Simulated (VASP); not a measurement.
The system is K.

```xyz
1
Lattice="0.0000 3.3919 3.3919 3.3919 0.0000 3.3919 3.3919 3.3919 0.0000" Properties=species:S:1:pos:R:3 pbc="T T T"
K     0.0000    0.0000    0.0000
```

This isn't the form of K at room conditions, which is bcc.

- Program: VASP 6.6.1
- Task: single point
- Functional: PBE
- Potentials or basis: VASP PAW PBE potentials, release 64 (K_sv)
- Cutoff: 520 eV
- k mesh: 7 × 7 × 7
- Occupations: fermi-dirac, width 0.05 eV
- Spin: no spin polarisation

On this cell: pressure -0.2 GPa; band gap on the k mesh none (metal or under the smearing width).

The same run follows on a disturbed copy (cell strained at random at fixed volume):

```
K
1.0
     0.03724    3.46883    3.28432
     3.35587    0.01206    3.30951
     3.40630    3.54444   -0.03837
K
1
Direct
  0.99625 0.00324 0.00264
```

Task: What does the disturbed cell give?

Result: The energy (extrapolated to zero smearing) moves by +2.0 meV/atom; pressure -0.2 GPa; band gap on the k mesh none (metal or under the smearing width).

Stress tensor (GPa, compression positive):
```
-0.16 -0.07  0.02
-0.07 -0.29  0.06
 0.02  0.06 -0.14
```

Timing: of two timed runs behind this (PBE single point), the shorter took 8.6 s of wall time and the longer 62 s, on one MPI rank of Intel Xeon 6975P-C (Granite Rapids). Launch command: `mpirun -np 1 vasp_std > vasp.out`. The hosts were shared, so the times are rough.
